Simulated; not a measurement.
YBRh₃, space group Pm-3m: an equation of state with a fit, run with the Python package of the program (0.2.0).

The script, `eos_ybrh3.py`:
```python
import argparse

import dft as az
import numpy as np

parser = argparse.ArgumentParser(description='Equation of state of YBRh3.')
parser.add_argument('--occupations', required=True, help='how the bands are filled')
parser.add_argument('--smearing-width', type=float, default=0.1, help='smearing width (eV)')
parser.add_argument('--xc', required=True, help='exchange-correlation functional')
parser.add_argument('--kmesh', type=int, nargs=3, default=[6, 6, 6], help='k-point sampling')
args = parser.parse_args()

vectors0 = np.array([
    [4.1641, 0.0, 0.0],
    [0.0, 4.1641, 0.0],
    [0.0, 0.0, 4.1641],
])
sites = [
    ('Y', (0.0, 0.0, 0.0)),
    ('B', (0.5, 0.5, 0.5)),
    ('Rh', (0.0, 0.5, 0.5)),
    ('Rh', (0.5, 0.0, 0.5)),
    ('Rh', (0.5, 0.5, 0.0)),
]


def build(cell):
    crystal = az.Crystal(lattice=az.Lattice.of(cell))
    for symbol, position in sites:
        crystal = crystal.atom(symbol, position)
    return crystal


def main() -> None:
    volumes, energies, pressures = [], [], []
    for scale in np.linspace(0.95, 1.07, 5):
        cell = vectors0 * scale ** (1 / 3)
        setup = (
            build(cell).calculation()
            .occupations(args.occupations, width=args.smearing_width)
            .basis(17 * az.Ha)
            .pseudopotentials('paw')
            .functional(args.xc)
            .kpoints(*args.kmesh)
            .stress()
        )
        data = setup.run(threads=1, pin='off').report
        volumes.append(abs(np.linalg.det(cell)) / len(sites))
        energies.append(data['free_energy_ev'] / len(sites))
        pressures.append(np.trace(data['stress_gpa']) / 3)
        print(f'V = {volumes[-1]:8.4f} A^3/atom  F = {energies[-1]:.5f} eV/atom  P = {pressures[-1]:8.3f} GPa')

    x = np.array(volumes) ** (-2 / 3)
    poly = np.polynomial.Polynomial.fit(x, energies, 3).convert()
    roots = poly.deriv().roots()
    x0 = min((r.real for r in roots if abs(r.imag) < 1e-9 and poly.deriv(2)(r.real) > 0), key=lambda r: abs(r - x.mean()))
    v0 = x0 ** -1.5
    b0 = 4 / 9 * poly.deriv(2)(x0) * v0 ** (-7 / 3) * 160.21766
    b1 = 4 + 2 / 3 * x0 * poly.deriv(3)(x0) / poly.deriv(2)(x0)
    print(f'V0 = {v0:.4f} A^3/atom, B0 = {b0:.1f} GPa, dB/dP = {b1:.2f}')


if __name__ == '__main__':
    main()
```

Its results, one of them left out:

| V (Å³/atom) | F less the lowest row shown (meV/atom) |
| --- | --- |
| 13.719 | ? |
| 14.152 | 17.11 |
| 14.585 | 0.70 |
| 15.019 | 0.00 |
| 15.452 | 12.68 |

What is the missing energy at 13.719 Å³ an atom?

A third-order Birch-Murnaghan fit, E = E0 + (9 V0 B0 / 16) [(t - 1)³ B' + (t - 1)² (6 - 4t)] with t = (V0/V)^(2/3), through the 4 rows shown gives V0 = 14.820 Å³, B0 = 181.8 GPa, B' = 4.53 and E0 = -1.47 meV. At V = 13.719 Å³, t = 1.05281, and the fit extrapolates to 52.02 meV. The run gave 52.07 meV, a miss of 0.05 meV.

Reading the output:
- For a metal this k-point mesh is coarse: on a finer one energies can move by several to tens of meV an atom and pressures by half a GPa or more, differences at one mesh by less.
- Pressure is positive in compression.
- The starting cell is as deposited in a crystallographic database; the results hold for this polymorph, which needn't be the stable one.
- Finished in 15 s on 1 thread of Arm Neoverse V2, on a shared host, peak memory 0.44 GiB.
